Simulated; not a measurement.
Ag3SI (started from an entry of an open crystallographic database) at its r2SCAN geometry, run at 4 levels of theory. No magnetic order and no zero-point or thermal motion.

The PBE+SOC input:
```yaml
crystal:
  lattice:
    - [3.4602986733, 1.9978043705, 2.8483989406]
    - [-3.4602986733, 1.9978043705, 2.8483989406]
    - [0.0, -3.995608741, 2.8483989406]
  atoms:
    - { symbol: Ag, position: [0.5331030266, 0.8865355149, 0.018929932] }
    - { symbol: Ag, position: [0.018929932, 0.5331030266, 0.8865355149] }
    - { symbol: Ag, position: [0.8865355149, 0.018929932, 0.5331030266] }
    - { symbol: S, position: [0.0359335401, 0.0359335401, 0.0359335401] }
    - { symbol: I, position: [0.4943979865, 0.4943979865, 0.4943979865] }
kpoints:
  mp_grid: { grid: [6, 6, 6] }
  band_path:
    path:
      - [0.0, 0.0, 0.0]
      - [0.5, 0.5, 0.5]
      - [0.5053792614, 0.4946207386, 0.5]
      - [0.5, -0.4946207386, 0.4946207386]
      - [0.5, 0.0, 0.0]
      - [0.4973103693, -0.4973103693, 0.0]
      - [0.5026896307, 0.0, 0.4973103693]
      - [0.5, 0.0, 0.5]
      - [0.067708, 0.354167, -0.40625]
    npoints: 1
hamiltonian:
  xc: pbe
scf:
  occupations: { method: fermi_dirac, width: 0.02 }
  n_extra_bands: 10
magnetization:
  noncollinear: true
  spin_orbit: true
output:
  forces: true
  stress: true
  eigenvalues: true
```

Main results, then, where recorded, the levels near the gap in eV from the Fermi energy (columns number the bands from 0), one row a point of the path (Γ, T, H₂, H₀, L, S₀, S₂, F, (0.068, 0.354, -0.406)):
```
Crystal: 5 atoms, lattice volume = 118.146 Å³
Symmetry: 3 space group operations + 3 with time reversal
Magnetic group: BNS 146.11 (UNI 1241)
```
```
Basis set: ecut = 420 eV, 2319 PW (Γ)
k-points: 40 of 216 (time reversal used)
SCF 1 converged in 9 iterations: F = -31197.166866 eV  dr2 = 6.30e-8
Free energy (F): -31197.166866 eV
Fermi energy:    10.232705 eV
--- Forces (eV/Å), atoms counted from 1 ---
  atom   1  Ag      0.01615    -0.02987    -0.03050
  atom   2  Ag      0.01779      0.02893    -0.03050
  atom   3  Ag    -0.03395      0.00095    -0.03050
  atom   4  S       0.00000      0.00000      0.10727
  atom   5  I       0.00000      0.00000    -0.01582
--- Stress (GPa, compression-positive) ---
        0.973137       0.000000       0.000000
        0.000000       0.973137       0.000000
        0.000000       0.000000       0.954020
  P = ⅓ Tr σ = 0.9668 GPa (9.668 kbar)
```
```tsv
band_74	band_75	band_76	band_77	band_78	band_79	band_80	band_81	band_82	band_83	band_84	band_85
-1.023	-1.023	-0.716	-0.716	-0.663	-0.663	0.205	0.205	2.009	2.009	2.031	2.031
-1.707	-1.707	-1.597	-1.597	-1.499	-1.499	3.533	3.533	4.184	4.184	4.352	4.352
-1.716	-1.700	-1.596	-1.595	-1.506	-1.489	3.532	3.535	4.183	4.184	4.351	4.351
-1.716	-1.700	-1.596	-1.595	-1.506	-1.489	3.532	3.535	4.183	4.184	4.351	4.351
-1.551	-1.551	-1.241	-1.241	-0.877	-0.877	2.798	2.798	3.058	3.058	3.348	3.348
-1.135	-1.130	-0.697	-0.690	-0.369	-0.359	1.484	1.485	1.933	1.934	4.327	4.327
-1.135	-1.130	-0.697	-0.690	-0.369	-0.359	1.484	1.485	1.933	1.934	4.327	4.327
-1.133	-1.133	-0.693	-0.693	-0.364	-0.364	1.484	1.484	1.933	1.933	4.327	4.327
-1.415	-1.235	-1.022	-0.881	-0.419	-0.207	1.780	1.814	2.534	2.588	4.291	4.348
```

With PBE+SOC the valence top lies at k = (0.068, 0.354, -0.406) and the conduction bottom at Γ, 0.41 eV higher; the smallest vertical gap, at Γ, is 0.87 eV.

HSE06. Against the first input these blocks differ (the band path and keys that only write files left aside):
```yaml
kpoints:
  mp_grid: { grid: [4, 4, 4] }
hamiltonian:
  xc: hse06
scf:
  occupations: { method: fixed }
  n_extra_bands: 5
```
(magnetization left out)

```
Basis set: ecut = 420 eV, 2319 PW (Γ)
k-points: 14 of 64 (time reversal used)
SCF 1 stopped early in 4 iterations: F = -31187.069259 eV  dr2 = 1.31e-5
Exchange kernel: α = 0.2500, screened, ω = 0.2079 Å⁻¹, Wigner–Seitz truncation, v(0) = 1044.9792 eV·Å³, q-mesh 4×4×4
SCF 2 stopped early in 7 iterations: F = -31202.483089 eV  dr2 = 2.91e-6
hybrid outer 1: dexx = +3.074e-2 eV, tail = 6.99e-5 eV
SCF 3 converged in 5 iterations: F = -31202.483150 eV  dr2 = 5.81e-10
hybrid outer 2: dexx = +9.732e-7 eV, tail = 4.85e-8 eV, Δε = 2.94e-3 eV, ΔF = 1.33e-2 eV/Å
SCF 4 converged in 2 iterations: F = -31202.483151 eV  dr2 = 3.25e-10
hybrid outer 3: dexx = +1.261e-9 eV, tail = 7.31e-10 eV, Δε = 1.60e-4 eV, ΔF = 1.77e-4 eV/Å
Free energy (F): -31202.483151 eV
Fermi energy:    9.118092 eV
--- Forces (eV/Å), atoms counted from 1 ---
  atom   1  Ag    -0.04425    -0.03683    -0.00185
  atom   2  Ag      0.05402    -0.01991    -0.00185
  atom   3  Ag    -0.00977      0.05674    -0.00185
  atom   4  S       0.00000      0.00000    -0.06812
  atom   5  I       0.00000      0.00000      0.07370
--- Stress (GPa, compression-positive) ---
        0.808703       0.000000       0.000000
        0.000000       0.808703       0.000000
        0.000000       0.000000       0.546861
  P = ⅓ Tr σ = 0.7214 GPa (7.214 kbar)
```
```tsv
band_37	band_38	band_39	band_40	band_41	band_42
-0.463	-0.379	-0.379	1.598	3.502	3.502
-1.504	-1.334	-1.334	5.160	5.925	5.925
-1.506	-1.334	-1.331	5.160	5.923	5.925
-1.506	-1.334	-1.331	5.160	5.923	5.925
-1.299	-1.061	-0.590	4.436	4.703	4.877
-0.763	-0.352	0.000	2.980	3.331	5.800
-0.763	-0.352	0.000	2.980	3.331	5.800
-0.763	-0.351	0.000	2.980	3.331	5.800
-0.960	-0.645	0.084	3.292	3.993	5.876
```

With HSE06 the valence top lies at k = (0.068, 0.354, -0.406) and the conduction bottom at Γ, 1.51 eV higher; the smallest vertical gap, at Γ, is 1.98 eV. With the atoms held, the mean pressure is +0.7 GPa (compression positive). The stress of a hybrid is loosely converged here.

Problem. In the first input these blocks are replaced (the band path and keys that only write files left aside):
```yaml
crystal:
  host: atoms
kpoints:
  mp_grid: { grid: [4, 4, 4] }
hamiltonian:
  xc:
    exchange: pbe
    correlation: pbe
    exx: { coeff: inverse_dielectric }
scf:
  occupations: { method: fixed }
  n_extra_bands: 5
```
(magnetization left out)
What comes out?

Solution.
```
ε∞ on k-mesh 4×4×4 of a primitive cell: xx 8.8368, yy 8.8368, zz 8.6708; 3/Tr ε∞, of that cell with its empty space = 0.11387594880049322
Basis set: ecut = 420 eV, 2319 PW (Γ)
k-points: 14 of 64 (time reversal used)
SCF 1 stopped early in 4 iterations: F = -31187.069706 eV  dr2 = 1.23e-5
Exchange kernel: α = 0.1139, full range, Wigner–Seitz truncation, v(0) = 13203.1458 eV·Å³, q-mesh 4×4×4
SCF 2 stopped early in 7 iterations: F = -31192.882829 eV  dr2 = 2.21e-7
hybrid outer 1: dexx = +4.986e-3 eV, tail = 4.16e-6 eV
SCF 3 converged in 3 iterations: F = -31192.882860 eV  dr2 = 1.20e-9
hybrid outer 2: dexx = +3.675e-8 eV, tail = 3.46e-9 eV, Δε = 7.04e-4 eV, ΔF = 3.22e-3 eV/Å
Free energy (F): -31192.882860 eV
Fermi energy:    9.329658 eV
--- Forces (eV/Å), atoms counted from 1 ---
  atom   1  Ag    -0.01340    -0.03183    -0.01479
  atom   2  Ag      0.03427      0.00431    -0.01479
  atom   3  Ag    -0.02086      0.02752    -0.01479
  atom   4  S       0.00000      0.00000      0.01632
  atom   5  I       0.00000      0.00000      0.02797
--- Stress (GPa, compression-positive) ---
        0.852208       0.000000       0.000000
        0.000000       0.852208       0.000000
        0.000000       0.000000       0.720932
  P = ⅓ Tr σ = 0.8084 GPa (8.084 kbar)
```
```tsv
band_37	band_38	band_39	band_40	band_41	band_42
-0.472	-0.355	-0.355	1.336	3.238	3.238
-1.401	-1.254	-1.254	4.846	5.588	5.588
-1.403	-1.253	-1.251	4.847	5.586	5.588
-1.403	-1.253	-1.251	4.847	5.586	5.588
-1.224	-0.983	-0.529	4.097	4.367	4.592
-0.689	-0.331	0.000	2.701	3.097	5.552
-0.689	-0.331	0.000	2.701	3.097	5.552
-0.689	-0.331	0.000	2.701	3.097	5.552
-0.913	-0.599	0.089	3.014	3.751	5.595
```
DDH-PBE0 gives an indirect gap of 1.25 eV, from k = (0.068, 0.354, -0.406) to Γ; the least direct gap is 1.69 eV at Γ. The mean pressure at these positions is +0.8 GPa, compression counted positive. The stress of a hybrid is loosely converged here.

PBE0. Against the first input these blocks differ (the band path and keys that only write files left aside):
```yaml
kpoints:
  mp_grid: { grid: [4, 4, 4] }
hamiltonian:
  xc: pbe0
scf:
  occupations: { method: fixed }
  n_extra_bands: 5
```
(magnetization left out)

```
Basis set: ecut = 420 eV, 2319 PW (Γ)
k-points: 14 of 64 (time reversal used)
SCF 1 stopped early in 4 iterations: F = -31187.069259 eV  dr2 = 1.31e-5
Exchange kernel: α = 0.2500, full range, Wigner–Seitz truncation, v(0) = 13203.1458 eV·Å³, q-mesh 4×4×4
SCF 2 stopped early in 7 iterations: F = -31199.963304 eV  dr2 = 7.27e-6
hybrid outer 1: dexx = +4.827e-2 eV, tail = 9.56e-5 eV
SCF 3 converged in 5 iterations: F = -31199.963579 eV  dr2 = 4.71e-10
hybrid outer 2: dexx = +1.251e-6 eV, tail = 6.53e-8 eV, Δε = 3.00e-3 eV, ΔF = 1.28e-2 eV/Å
SCF 4 converged in 2 iterations: F = -31199.963579 eV  dr2 = 4.73e-10
hybrid outer 3: dexx = +2.009e-9 eV, tail = 1.10e-9 eV, Δε = 1.92e-4 eV, ΔF = 3.25e-4 eV/Å
Free energy (F): -31199.963579 eV
Fermi energy:    8.756453 eV
--- Forces (eV/Å), atoms counted from 1 ---
  atom   1  Ag    -0.04310    -0.03494    -0.00293
  atom   2  Ag      0.05181    -0.01986    -0.00293
  atom   3  Ag    -0.00871      0.05480    -0.00293
  atom   4  S       0.00000      0.00000    -0.06589
  atom   5  I       0.00000      0.00000      0.07471
--- Stress (GPa, compression-positive) ---
        0.738565       0.000000       0.000000
        0.000000       0.738565       0.000000
        0.000000       0.000000       0.462895
  P = ⅓ Tr σ = 0.6467 GPa (6.467 kbar)
```
```tsv
band_37	band_38	band_39	band_40	band_41	band_42
-0.462	-0.379	-0.379	2.252	4.203	4.203
-1.543	-1.372	-1.372	5.893	6.661	6.661
-1.545	-1.371	-1.369	5.893	6.659	6.661
-1.545	-1.371	-1.369	5.893	6.659	6.661
-1.319	-1.074	-0.604	5.153	5.428	5.593
-0.766	-0.353	0.000	3.670	4.004	6.502
-0.766	-0.353	0.000	3.670	4.004	6.502
-0.766	-0.353	0.000	3.669	4.003	6.502
-0.973	-0.649	0.088	3.984	4.682	6.589
```

With PBE0 the valence top lies at k = (0.068, 0.354, -0.406) and the conduction bottom at Γ, 2.16 eV higher; the smallest vertical gap, at Γ, is 2.63 eV. With the atoms held, the mean pressure is +0.6 GPa (compression positive). The stress of a hybrid is loosely converged here.

Small level splittings and stresses of the hybrids carry the error of their coarser meshes.

Totals of different functionals, or with and without spin-orbit coupling, can't be compared.

Only the levels marked +SOC include spin-orbit coupling.

The meshes of the hybrids are coarse, so their gaps aren't converged to the digits shown.

Run times: 4 of the runs behind this (inputs of 5 atoms) needed 19 s to 2.3 min of wall time each, on 2 threads (processor not recorded). Of these: PBE band structure, 19 s; PBE relaxation, 41 s; r2SCAN relaxation, 83 s. Launch command: `dft run input.yaml --threads 2 --pin off --max-ram 29491MiB --backend cpu --events-out ev --progress --plain --runs-dir out`. The times give a sense of scale, and aren't a controlled comparison. The program was a development build.
